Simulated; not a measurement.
## Gradients around a point defect in ZnS with Cu replacing Zn

Defect: Cu replacing Zn, cell charge -1, 24 atoms; a supercell of ZnS (space group P6_3mc) built from a COD entry, with the ions relaxed around the defect (PBE).

Space group P31m (No. 157); a = 6.6211, c = 12.5200 Å, γ = 120.00°.

| site | Wyckoff | site symmetry | x | y | z |
| --- | --- | --- | --- | --- | --- |
| Zn1 | 3c | ..m | 0.6661 | 0.6661 | 0.0058 |
| Zn4 | 3c | ..m | 0.6710 | 0.6710 | 0.4969 |
| Cu | 1a | 3.m | 0.0000 | 0.0000 | 0.2492 |
| Zn8 | 2b | 3.. | 0.3333 | 0.6667 | 0.2448 |
| Zn10 | 3c | ..m | 0.0000 | 0.6673 | 0.7513 |
| S13 | 3c | ..m | 0.6709 | 0.6709 | 0.1891 |
| S16 | 3c | ..m | 0.6660 | 0.6660 | 0.6867 |
| S19 | 1a | 3.m | 0.0000 | 0.0000 | 0.4347 |
| S20 | 2b | 3.. | 0.3333 | 0.6667 | 0.4366 |
| S22 | 3c | ..m | 0.0000 | 0.6674 | 0.9379 |

One atom of each set is listed.

Level of theory: DFT, PBE, plane waves and PAW, scalar-relativistic, 420 eV cutoff, Γ-centred 3×3×2 k-points, Fermi–Dirac smearing 0.01 eV, cell charge -1.

C_Q = eQV_zz/h, which is 24.18 MHz for Q = 1 b and V_zz = 10²¹ V/m²; η = (V_xx − V_yy)/V_zz.

Moments used: Q(63Cu) = -220.0 mb; Q(33S) = -69.40 mb; Q(67Zn) = 122.0 mb.

The last gradient column comes from a run on the pure host: its own cell of 8 atoms at the same lattice, PBE, 10×10×3 k-points, ions relaxed with PBE. Small differences can come from the two k-meshes.

Task: List the sites by distance from the defect with their parameters.

Result: The run is not spin-polarised.

```tsv
site	atoms alike	distance (Å)	to the next image (Å)	V_zz (10²¹ V/m²)	η	C_Q (MHz)	V_zz (η) in the pure host
Cu	1	0.00	6.62	0.63	0.00	-3.36	Zn -0.007 (0.00)
S13	3	2.30	4.51	-3.10	0.45	5.20	0.11 (0.00)
S19	1	2.32	7.02	-3.15	0.00	5.29	0.18 (0.00)
Zn1	3	3.76	5.36	-2.46	0.13	-7.26	0.15 (0.00)
Zn4	3	3.79	5.42	-1.75	0.87	-5.16	0.15 (0.00)
Zn8	2	3.82	3.82	2.60	0.00	7.67	-0.007 (0.00)
S22	3	4.48	5.89	1.02	0.23	-1.70	0.18 (0.00)
S20	2	4.49	4.49	-0.76	0.00	1.27	0.18 (0.00)
S16	3	5.91	7.03	-0.51	0.10	0.854	0.11 (0.00)
Zn10	3	6.61	6.66	-0.69	0.10	-2.02	-0.007 (0.00)
```

Against the pure host, among the host's own atoms, the gradient tensor moves most on S19 at 2.32 Å, by 3.34 along its most changed direction (V_zz from 0.18 to -3.15); on Zn10, the farthest listed (6.61 Å), it moves by 0.68. On S13 and Zn4 the largest value lies along another axis than in the host, so the two V_zz can't be compared directly. On S19, Zn1, S20 and S16 the defect's part outweighs the host's, and V_zz turns sign along the same axis.

The impurity has 4 S at 2.30–2.32 Å.

The defect repeats with the cell of 24 atoms, so it feels its images. Zn8, S20 and Zn10 lie about as near to a second image as to the first, so V_zz and η there (zeros too) aren't those beside a lone defect. The relaxation keeps the site symmetry 3m of the start, so the impurity can move only along its axis; a start off the site could end lower. A uniform background compensates the cell's charge. Where η is near 1 the sign of V_zz means little.

Timing: of two timed runs behind this (inputs of 8 to 24 atoms), the shorter needed 65 s of wall time and the longer 3.4 min, on one thread of Arm Neoverse N1 or Arm Neoverse V1. Launch command: `dft run input.yaml --threads 1 --pin off --max-ram 3072MiB --backend cpu --events-out ev --progress --plain --runs-dir out`. The machines were shared with other jobs. The program was a development build.
